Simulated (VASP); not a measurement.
# GeF4 (I-43m) in VASP: further runs, part 2 of 2

VASP 6.6.1. The steps go on from the part before.

**3. Relaxation of cell and atoms, PBE+D3(BJ)**

Contents of INCAR:

```
SYSTEM = GeF4
  ALGO = Normal
  EDIFF = 1E-6
  EDIFFG = -0.01
  ENCUT = 600
  GGA = PE
  IBRION = 2
  ISIF = 3
  ISMEAR = 0
  IVDW = 12
  LASPH = .TRUE.
  LCHARG = .FALSE.
  LREAL = .FALSE.
  LWAVE = .FALSE.
  NELM = 100
  NSW = 100
  PREC = Accurate
  SIGMA = 0.02
```

Contents of KPOINTS:

```
k-points
0
G
  6 6 6
  0 0 0
```

Contents of POSCAR:

```
GeF4
1.0
   -2.7932466251      2.7932466251      2.7932466251
    2.7932466251     -2.7932466251      2.7932466251
    2.7932466251      2.7932466251     -2.7932466251
Ge F
1 4
Direct
    0.0000000000      0.0000000000      0.0000000000
    0.0000000000      0.6459376541      0.0000000000
    0.3540623459      0.3540623459      0.3540623459
    0.0000000000      0.0000000000      0.6459376541
    0.6459376541      0.0000000000      0.0000000000
```

Potentials or basis: VASP PAW PBE potentials, release 64 (Ge_d, F).

The run is started by

```sh
$ cat potpaw_PBE.64/Ge_d/POTCAR potpaw_PBE.64/F/POTCAR > POTCAR
$ mpirun -np 1 vasp_std > vasp.out
```

OUTCAR:

```text
SYSTEM = GeF4
   EDIFF = 1E-6
   EDIFFG = -0.01
   ENCUT = 600
   GGA = PE
   IBRION = 2
   ISIF = 3
   ISMEAR = 0
   IVDW = 12
   LASPH = .TRUE.
   LREAL = .FALSE.
   NELM = 100
   NSW = 100
   PREC = Accurate
 IVDW          = 12

 ion  position               nearest neighbor table
   1  0.000  0.000  0.000-   2 1.71   3 1.71   4 1.71   5 1.71
   2  0.000  0.646  0.000-   1 1.71
   3  0.354  0.354  0.354-   1 1.71
   4  0.000  0.000  0.646-   1 1.71
   5  0.646  0.000  0.000-   1 1.71

  LATTYP: Found a body centered cubic cell.
 ALAT       =     5.5864932502

  Lattice vectors:

 A1 = (  -2.7932466251,   2.7932466251,   2.7932466251)
 A2 = (   2.7932466251,  -2.7932466251,   2.7932466251)
 A3 = (   2.7932466251,   2.7932466251,  -2.7932466251)

Analysis of symmetry for initial positions (statically):
=====================================================================
 Subroutine PRICEL returns:
 Original cell was already a primitive cell.

 Routine SETGRP: Setting up the symmetry group for a
 body centered cubic supercell.

 Subroutine GETGRP returns: Found 24 space group operations
 (whereof 24 operations were pure point group operations)
 out of a pool of 48 trial point group operations.

The static configuration has the point symmetry T_d .

Analysis of symmetry for dynamics (positions and initial velocities):
[... 153 lines left out ...]
  ---------------------------------------------------
  ext. energy  EPLUGINS =         0.00000000
  ---------------------------------------------------
  free energy    TOTEN  =       -23.39996044 eV

  energy without entropy =      -23.39996044  energy(sigma->0) =      -23.39996044

------------------------ aborting loop because EDIFF is reached ----------------------------------------

 Edisp (eV)   -0.29452

 E8    (eV) :    -0.0922
[... 114 lines left out ...]
  FREE ENERGIE OF THE ION-ELECTRON SYSTEM (eV)
  ---------------------------------------------------
  free  energy   TOTEN  =       -23.6951612611 eV

  energy  without entropy=      -23.6951612611  energy(sigma->0) =      -23.69516126

[... ionic steps 4 to 11 ...]

--------------------------------------- Ionic step       12  -------------------------------------------

 number of electron      41.9999968 magnetization

------------------------ aborting loop because EDIFF is reached ----------------------------------------
[... 81 lines left out ...]
--------------------------------------- Ionic step       14  -------------------------------------------

 number of electron      41.9999968 magnetization

 Free energy of the ion-electron system (eV)
  ---------------------------------------------------
  ext. energy  EPLUGINS =         0.00000000
  ---------------------------------------------------
  free energy    TOTEN  =       -23.38396323 eV

  energy without entropy =      -23.38396323  energy(sigma->0) =      -23.38396323

 E-fermi :  -4.1373     XC(G=0):  -8.1085

 val. band max:       -4.2747048775   @ k =   0.5000   0.5000   0.5000
 cond. band min:       1.0002238264   @ k =   0.0000   0.0000   0.0000
 fundamental gap:      5.2749287039
 Fermi energy:        -4.1373354812

 k-point     1 :       0.0000    0.0000    0.0000
  band No.  band energies     occupation
      1     -26.8761      2.00000
      2     -26.8761      2.00000
      3     -26.8761      2.00000
      4     -26.1379      2.00000
      5     -26.1379      2.00000
      6     -25.3148      2.00000
[... 473 lines left out ...]
  FREE ENERGIE OF THE ION-ELECTRON SYSTEM (eV)
  ---------------------------------------------------
  free  energy   TOTEN  =       -23.7028088773 eV

  energy  without entropy=      -23.7028088773  energy(sigma->0) =      -23.70280888

 reached required accuracy - stopping structural energy minimisation
```

CONTCAR:

```text
GeF4
   1.00000000000000
    -2.7328117999915218    2.7328117999915218    2.7328117999915218
     2.7328117999915218   -2.7328117999915218    2.7328117999915218
     2.7328117999915218    2.7328117999915218   -2.7328117999915218
  Ge              F
     1     4
Direct
     0.0000000000000000    0.0000000000000000    0.0000000000000000
     0.0000000000000000    0.6376578912589157    0.0000000000000000
     0.3623421087410846    0.3623421087410846    0.3623421087410846
     0.0000000000000000    0.0000000000000000    0.6376578912589157
     0.6376578912589157    0.0000000000000000    0.0000000000000000

  0.00000000E+00  0.00000000E+00  0.00000000E+00
  0.00000000E+00  0.00000000E+00  0.00000000E+00
  0.00000000E+00  0.00000000E+00  0.00000000E+00
  0.00000000E+00  0.00000000E+00  0.00000000E+00
  0.00000000E+00  0.00000000E+00  0.00000000E+00
```

Wall time 2.7 min (1 thread of Intel Xeon 6975P-C (Granite Rapids), shared host); peak memory 0.27 GiB.

Results:

* Free energy: -23.7028 eV
* Relaxed volume: 16.33 Å³/atom
* Relaxed cell: a = 4.733 Å, b = 4.733 Å, c = 4.733 Å, α = 109.47°, β = 109.47°, γ = 109.47°
* Space group after relaxing (to 0.05 Å): I-43m (No. 217)
* Energy gained by relaxing: 1.7 meV/atom
* Ionic steps: 14
* Pressure after relaxing: 0.0 GPa
* Band gap on the k mesh: 5.27 eV, indirect (least direct gap 5.66 eV)
* Dispersion energy per atom: -0.064 eV

Step by step:
```
step  energy change (eV)  largest force (eV/Å)  pressure (GPa)  volume (Å³)
   1              0.0000                0.0951           -0.04        87.17
   2             -0.0006                0.0366           -0.51        87.13
   3             -0.0007                0.0069           -0.46        87.14
   4             -0.0015                0.0073           -0.45        86.82
   5             -0.0037                0.0045           -0.38        85.89
   6             -0.0069                0.0004           -0.26        84.03
   7             -0.0077                0.0196            0.18        80.40
   8             -0.0082                0.0163            0.12        81.29
   9             -0.0083                0.0132            0.03        82.02
  10             -0.0083                0.0140            0.04        81.74
  11             -0.0083                0.0146            0.25        81.51
  12             -0.0083                0.0157            0.01        81.63
  13             -0.0082                0.0377           -0.17        81.66
  14             -0.0083                0.0004            0.03        81.64
```

Final structure:
```
Ge F
1.0
    -2.73281    2.73281    2.73281
     2.73281   -2.73281    2.73281
     2.73281    2.73281   -2.73281
Ge F
1 4
Direct
  0.00000 0.00000 0.00000
  0.00000 0.63766 0.00000
  0.36234 0.36234 0.36234
  0.00000 0.00000 0.63766
  0.63766 0.00000 0.00000
```

Levels at points of the mesh, in eV from the valence-band top:
| k point | band 19 | band 20 | band 21 | band 22 | band 23 | band 24 |
| --- | --- | --- | --- | --- | --- | --- |
| (0.00, 0.00, 0.00) | -0.38 | -0.38 | -0.38 | 5.27 | 11.72 | 12.71 |
| (0.50, 0.00, 0.00) | -0.39 | -0.33 | -0.16 | 6.75 | 10.27 | 11.52 |
| (0.50, 0.50, 0.50) | 0.00 | 0.00 | 0.00 | 7.86 | 10.47 | 10.47 |

**4. Single point, PBE+D3(BJ)**

This run uses another cell than the first one, of 14.99 Å³/atom, 0.860 times its volume.

Contents of INCAR:

```
SYSTEM = GeF4
ALGO = Normal
EDIFF = 1E-6
ENCUT = 520
GGA = PE
ISIF = 2
ISMEAR = 0
IVDW = 12
LASPH = .True.
LCHARG = .False.
LREAL = .False.
LWAVE = .False.
NBANDS = 29
NELM = 100
PREC = Accurate
SIGMA = 0.1
```

Contents of KPOINTS:

```
k-points
0
Gamma
  4 4 4
  0 0 0
```

Contents of POSCAR:

```
GeF4
1.0
   -2.6559999000      2.6559999000      2.6559999000
    2.6559999000     -2.6559999000      2.6559999000
    2.6559999000      2.6559999000     -2.6559999000
Ge F
1 4
Direct
    0.0000000000      0.0000000000      0.0000000000
    0.0000000000      0.6305807800      0.0000000000
    0.3694192200      0.3694192200      0.3694192200
    0.0000000000      0.0000000000      0.6305807800
    0.6305807800      0.0000000000      0.0000000000
```

Potentials or basis: VASP PAW PBE potentials, release 64 (Ge_d, F).

The run is started by

```sh
$ cat potpaw_PBE.64/Ge_d/POTCAR potpaw_PBE.64/F/POTCAR > POTCAR
$ mpirun -np 1 vasp_std > vasp.out
```

OUTCAR:

```text
SYSTEM = GeF4
   EDIFF = 1E-6
   ENCUT = 520
   GGA = PE
   ISIF = 2
   ISMEAR = 0
   IVDW = 12
   LASPH = .True.
   LREAL = .False.
   NELM = 100
   PREC = Accurate
 IVDW          = 12

 ion  position               nearest neighbor table
   1  0.000  0.000  0.000-   2 1.70   3 1.70   4 1.70   5 1.70
   2  0.000  0.631  0.000-   1 1.70
   3  0.369  0.369  0.369-   1 1.70
   4  0.000  0.000  0.631-   1 1.70
   5  0.631  0.000  0.000-   1 1.70

  LATTYP: Found a body centered cubic cell.
 ALAT       =     5.3119998000

  Lattice vectors:

 A1 = (  -2.6559999000,   2.6559999000,   2.6559999000)
 A2 = (   2.6559999000,  -2.6559999000,   2.6559999000)
 A3 = (   2.6559999000,   2.6559999000,  -2.6559999000)

Analysis of symmetry for initial positions (statically):
=====================================================================
 Subroutine PRICEL returns:
 Original cell was already a primitive cell.

 Routine SETGRP: Setting up the symmetry group for a
 body centered cubic supercell.

 Subroutine GETGRP returns: Found 24 space group operations
 (whereof 24 operations were pure point group operations)
 out of a pool of 48 trial point group operations.

The static configuration has the point symmetry T_d .

Analysis of symmetry for dynamics (positions and initial velocities):
=====================================================================
 Subroutine PRICEL returns:
 Original cell was already a primitive cell.

 Routine SETGRP: Setting up the symmetry group for a
 body centered cubic supercell.

 Subroutine GETGRP returns: Found 24 space group operations
 (whereof 24 operations were pure point group operations)
 out of a pool of 48 trial point group operations.

[... 105 lines left out ...]
   EFERMI_NEDOS =   21; number of points for ismear=-14 and -15
   IALGO  =     38    algorithm
   IMIX   =      4    mixing-type and parameters
     AMIX     =   0.40;   BMIX     =  1.00
     AMIX_MAG =   1.60;   BMIX_MAG =  1.00
  volume/ion in A,a.u.               =      14.99       101.15
  Fermi-wavevector in a.u.,A,eV,Ry     =   1.349719  2.550598 24.786279  1.821740
  Thomas-Fermi vector in A             =   2.477282
   LORBIT       =      0    0 simple, 1 ext, 2 COOP (PROOUT), +10 PAW based schemes
   GGA     = PE    functional components
   LHFCALC =     F    Hartree Fock is set to
   AEXX    =    0.0000 exact exchange contribution
   IVDW    =    12    specifies the selected vdW correction
   LEPSILON=     F    determine dielectric tensor
   LRPA    =     F    only Hartree local field effects (RPA)
 non-spin polarized calculation
 Gauss-broadening in eV      SIGMA  =   0.10
  energy-cutoff  :      520.00
  volume of cell :       74.95
 maximum number of plane-waves:      2038
 NGX is ok and might be reduce to    36
   NGX = 17   NGY = 17   NGZ = 17

 number of electron      41.9999990 magnetization

 Free energy of the ion-electron system (eV)
  ---------------------------------------------------
  ext. energy  EPLUGINS =         0.00000000
  ---------------------------------------------------
  free energy    TOTEN  =       -23.26955824 eV

  energy without entropy =      -23.26955824  energy(sigma->0) =      -23.26955824

 E-fermi :  -3.2337     XC(G=0):  -8.5147

 val. band max:       -3.6947779412   @ k =   0.5000   0.5000   0.5000
 cond. band min:       1.6658089054   @ k =   0.0000   0.0000   0.0000
 fundamental gap:      5.3605868466
 Fermi energy:        -3.2336545446

 k-point     1 :       0.0000    0.0000    0.0000
  band No.  band energies     occupation
      1     -26.3602      2.00000
      2     -26.3602      2.00000
      3     -26.3602      2.00000
      4     -25.5300      2.00000
      5     -25.5300      2.00000
      6     -24.9759      2.00000
[... 245 lines left out ...]
     28      13.7972      0.00000
     29      14.3560      0.00000

------------------------ aborting loop because EDIFF is reached ----------------------------------------

 Edisp (eV)   -0.35269

 E8    (eV) :    -0.1124

  FORCE on cell =-STRESS in cart. coord.  units (eV):
  Direction    XX          YY          ZZ          XY          YZ          ZX
  --------------------------------------------------------------------------------------
  -------------------------------------------------------------------------------------
  Total       1.59613     1.59613     1.59613     0.00000     0.00000    -0.00000
  in kB      34.12209    34.12209    34.12209     0.00000     0.00000    -0.00000
  external pressure =       34.12 kB  Pullay stress =        0.00 kB

 VOLUME and BASIS-vectors are now :
 -----------------------------------------------------------------------------
  energy-cutoff  :      520.00
  volume of cell :       74.95
      direct lattice vectors                 reciprocal lattice vectors
    -2.655999900  2.655999900  2.655999900     0.000000000  0.188253019  0.188253019
     2.655999900 -2.655999900  2.655999900     0.188253019  0.000000000  0.188253019
     2.655999900  2.655999900 -2.655999900     0.188253019  0.188253019  0.000000000

 POSITION                                       TOTAL-FORCE (eV/Angst)
 -----------------------------------------------------------------------------------
      0.00000      0.00000      0.00000        -0.000000      0.000000      0.000000
      1.67482     -1.67482      1.67482        -0.265862      0.265862     -0.265862
      0.98118      0.98118      0.98118         0.265862      0.265862      0.265862
      1.67482      1.67482     -1.67482        -0.265862     -0.265862      0.265862
     -1.67482      1.67482      1.67482         0.265862     -0.265862     -0.265862
 -----------------------------------------------------------------------------------
    total drift:                                0.000020      0.000020      0.000031

  FREE ENERGIE OF THE ION-ELECTRON SYSTEM (eV)
  ---------------------------------------------------
  free  energy   TOTEN  =       -23.6222440470 eV

  energy  without entropy=      -23.6222440470  energy(sigma->0) =      -23.62224405
```

OSZICAR:

```text
N       E                     dE             d eps       ncg     rms          rms(c)
DAV:   1     0.461385549309E+03    0.46139E+03   -0.22070E+04   617   0.278E+03
DAV:   2     0.383536600004E+02   -0.42303E+03   -0.40062E+03   529   0.852E+02
DAV:   3    -0.230328472875E+02   -0.61387E+02   -0.60967E+02   514   0.176E+02
DAV:   4    -0.259770096740E+02   -0.29442E+01   -0.29418E+01   522   0.437E+01
DAV:   5    -0.260353346198E+02   -0.58325E-01   -0.58324E-01   541   0.630E+00    0.107E+01
DAV:   6    -0.233195907101E+02    0.27157E+01   -0.70632E+00   634   0.677E+01    0.434E+00
DAV:   7    -0.232943528985E+02    0.25238E-01   -0.72843E-01   489   0.576E+00    0.237E+00
DAV:   8    -0.232708076429E+02    0.23545E-01   -0.12771E-01   518   0.446E+00    0.452E-01
DAV:   9    -0.232690187385E+02    0.17889E-02   -0.17726E-02   658   0.400E+00    0.154E-01
DAV:  10    -0.232695142666E+02   -0.49553E-03   -0.36215E-03   523   0.481E-01    0.751E-02
DAV:  11    -0.232695511272E+02   -0.36861E-04   -0.25746E-04   529   0.202E-01    0.396E-02
DAV:  12    -0.232695560006E+02   -0.48734E-05   -0.14360E-05   592   0.464E-02    0.185E-02
DAV:  13    -0.232695581715E+02   -0.21709E-05   -0.72792E-06   555   0.693E-02    0.246E-03
DAV:  14    -0.232695582365E+02   -0.65034E-07   -0.56216E-07   300   0.133E-02
   1 F= -.23622244E+02 E0= -.23622244E+02  d E =-.154406E-11
```

It took 9.4 s on 1 thread of Intel Xeon 6975P-C (Granite Rapids), shared host; peak memory 0.21 GiB.

What came out:

```yaml
Free_energy: -23.6222 eV
Pressure: 3.4 GPa
Largest_force: 0.460 eV/Å
Band_gap_on_the_k_mesh: 5.36 eV, indirect (least direct gap 5.75 eV)
Dispersion_energy_per_atom: -0.071 eV
```

Forces in eV/Å, atoms in the order of the input:
```
Ge   0.000  0.000  0.000
F   -0.266  0.266 -0.266
F    0.266  0.266  0.266
F   -0.266 -0.266  0.266
F    0.266 -0.266 -0.266
```

Levels at points of the mesh, in eV from the valence-band top:
```
           k point  band 17  band 18  band 19  band 20  band 21  band 22  band 23  band 24  band 25  band 26
(0.00, 0.00, 0.00)    -0.42    -0.42    -0.39    -0.39    -0.39     5.36    12.03    13.15    13.15    13.15
(0.50, 0.00, 0.00)    -0.81    -0.59    -0.43    -0.41    -0.19     7.04    10.51    11.80    12.64    13.90
(0.50, 0.50, 0.50)    -1.23    -1.23     0.00     0.00     0.00     8.33    10.67    10.67    10.67    14.09
```

**5. The runs side by side**

```tsv
task	cell	k mesh	cutoff (eV)	smearing	gap on the mesh (eV)	pressure (GPa)	largest force (eV/Å)
single point	I-43m, 17.43 Å³/atom	6 × 6 × 6	520	gaussian 0.02 eV	5.44	0.0	0.10
relaxation of cell and atoms	relaxed	6 × 6 × 6	600	gaussian 0.02 eV	5.27	0.0	-
single point	I-43m, 14.99 Å³/atom	4 × 4 × 4	520	gaussian 0.1 eV	5.36	3.4	0.46
```

Alike in all rows: level PBE+D3(BJ); potentials or basis VASP PAW PBE potentials, release 64 (Ge_d, F); no spin polarisation.

Total energies depend on the potentials used, so only differences within one code and one set of settings carry meaning.
